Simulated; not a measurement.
**BN (P6_3/mmc): seeking the equilibrium cell**

Where does the pressure of BN (P6_3/mmc) vanish?

The COD entry's cell or inner coordinates are ideal or old and differ from later refinements, so a difference from it is no clean test against experiment.

Program: an electronic-structure code. Level of theory: DFT PBE, scalar-relativistic, plane waves, PAW. These are calculated values, not measurements.

The runs add the D3(BJ) dispersion term to the functional named.

## 1. Starting point

It takes space group P6_3/mmc (No. 194, hexagonal). The conventional cell has a = 2.498 Å, b = 2.498 Å, c = 6.636 Å, α = 90.00°, β = 90.00°, γ = 120.00°. B (site symmetry -6m2) has 3 N at 1.44 Å as nearest neighbours. N (site symmetry -6m2) is surrounded by 3 B at 1.44 Å.

Coordinates:

```
B N
1.0
     2.49824    0.00000    0.00000
    -1.24912    2.16354    0.00000
     0.00000    0.00000    6.63570
B N
2 2
Direct
  0.33333 0.66667 0.25000
  0.66667 0.33333 0.75000
  0.33333 0.66667 0.75000
  0.66667 0.33333 0.25000
```

## 2. First run, at the start cell

Input file input.yaml:

```yaml
crystal:
  lattice:
    - [2.49824, 0.0, 0.0]
    - [-1.24912, 2.1635393048, 0.0]
    - [0.0, 0.0, 6.6357]
  atoms:
    - { symbol: B, position: [0.3333333333, 0.6666666667, 0.25] }
    - { symbol: B, position: [0.6666666667, 0.3333333333, 0.75] }
    - { symbol: "N", position: [0.3333333333, 0.6666666667, 0.75] }
    - { symbol: "N", position: [0.6666666667, 0.3333333333, 0.25] }
basis:
  ecutwfc: 420
  ecutrho_ratio: 4
kpoints:
  mp_grid: { grid: [12, 12, 4] }
hamiltonian:
  xc: pbe
  dispersion: d3bj
  pseudopotentials: { kind: paw, frozen_core: stored }
scf:
  occupations: { method: gaussian, width: 0.05 }
output:
  forces: true
  stress: true
  eigenvalues: true
relax:
  f_tol: 0.01
  max_steps: 60
  cell: { stress_tol: 0.04 }
```

On the command line:

```
dft run input.yaml --threads 1 --pin off --max-ram 2560MiB --backend cpu --events-out ev --progress --plain --runs-dir out
```

What does the calculation give? Wanted: volume; pressure; conventional cell; gap on the mesh.

The runs gave:

| quantity | value |
| --- | --- |
| volume | 8.996 Å³/atom |
| pressure | 0.00 GPa |
| conventional cell | a = 2.506 Å, b = 2.506 Å, c = 6.614 Å, α = 90.00°, β = 90.00°, γ = 120.00° |
| gap on the mesh | 4.27 eV |

The volume went from 8.97 to 9.00 Å³/atom (+0.3 %), where 0.00 GPa is left. Against the measured lattice constant a of BN, 2.504 Å (a printed reference work, textbook), the calculated 2.506 Å is off by +0.1 %. The calculation has no thermal expansion or zero-point motion.

These are semilocal Kohn-Sham gaps, which aren't the measured quantity. Such gaps usually fall short of the measured ones.

**Sources of the measured values.**

Q: Is the gap direct or indirect, and at what energy does it appear?

A: In bulk crystals it is indirect. Photoluminescence at 8 K from crystals grown at high pressure and temperature shows phonon-assisted lines at 5.76, 5.79, 5.86 and 5.89 eV, which the authors take as proof of an indirect gap [3]. Reflectance of a bulk crystal at 10 K has a maximum at 6.1 eV, assigned to direct excitons [6]. A film laid down on sapphire by pulsed laser deposition absorbs most strongly near 214 nm at room temperature, and a Tauc plot was read as a direct gap of about 5.95 eV [8]. That reading is doubtful as a band gap, since the Tauc construction assumes band-to-band absorption without excitonic effects and the edge here is strongly excitonic. An exciton lies below the quasiparticle gap of its own kind, direct or indirect, by its binding energy, some tenths of an eV, and the phonon-assisted lines lie lower still by the energy of the emitted phonon.

Q: How wide are the valence bands?

A: Angle-resolved photoemission at 25 K, on a bulk-like flake exfoliated onto Nb-doped TiO₂, gives 6.8 eV for the π band and 19.4 eV for the π and σ bands together [5].

Q: What are the zone-centre phonon frequencies?

A: The high-frequency in-plane E₂g Raman mode lies at 1366.6 ± 0.2 cm⁻¹ as a mean over six bulk crystals [1], and at 1365.46 ± 0.04 cm⁻¹ in a floating-zone crystal of natural isotopic composition at 295 K [2]. The difference of 1.1 cm⁻¹ exceeds both stated errors and may come from spectrometer calibration. The interlayer shear mode of the same floating-zone crystal is at 51.78 ± 0.09 cm⁻¹ [2]. The infrared-active in-plane E₁u TO mode, fitted to room-temperature reflectance of three epitaxial films on sapphire between 8 and 60 nm thick, falls between 1367.15 and 1368.66 cm⁻¹ [7]; strain may contribute to this spread.

Q: How strongly do the layers bind?

A: Force microscopy on small mesas in ambient air at room temperature gives a cohesion energy of 0.326 ± 0.026 J/m² when the layers are pulled apart and 0.372 ± 0.015 J/m² when they are sheared [4]. The authors suggest that a little friction raises the shear result [4]. The first value is therefore the better one to set beside a calculated interlayer binding energy.

Q: What does pressure do?

A: Earlier work quoted in [3] found that the absorption edge moves down by 36 ± 1 meV/GPa up to 2.3 GPa. Other earlier measurements, also quoted there, show the high- and low-frequency E₂g modes rising by about 4 and 5 cm⁻¹/GPa between 0 and 11 GPa, and place the change to wurtzite BN near 13 GPa [3]. That pressure probably marks a kinetic onset on compression, so it is not a test of the enthalpy crossing between the two phases.

Sources

[1] "Raman Signature and Phonon Dispersion of Atomically Thin Boron Nitride" (2020, arXiv:2008.01656)
[2] "Growth of hexagonal BN crystals by traveling-solvent floating zone" (2024, arXiv:2412.17195)
[3] "Spontaneous emission of color centers at 4eV in hexagonal boron nitride under hydrostatic pressure" (2019, arXiv:1905.07985)
[4] "Direct measurements of interfacial adhesion in 2D materials and van der Waals heterostructures in ambient air" (2020, doi:10.1038/s41467-020-19411-7)
[5] "Electronic Structure of Exfoliated and Epitaxial Hexagonal Boron Nitride" (2018, arXiv:1807.11252)
[6] "Direct band-gap crossover in epitaxial monolayer boron nitride" (2019, doi:10.1038/s41467-019-10610-5)
[7] "Temperature induced giant shift of phonon energy in epitaxial boron nitride layers" (2022, arXiv:2204.12905)
[8] "Unidirectional domain growth of hexagonal boron nitride thin films" (2022, arXiv:2208.09469)

From a printed reference work, textbook, for a bulk crystal of BN: lattice constant a 2.504 Å.

Cost: a run of the PBE+D3(BJ) cell relaxation behind this (4 atoms in its input) needed 9.4 s of wall time on one thread of Arm Neoverse V2, with a peak memory of 0.3 GiB. The host was shared with other jobs. The program was a development build.
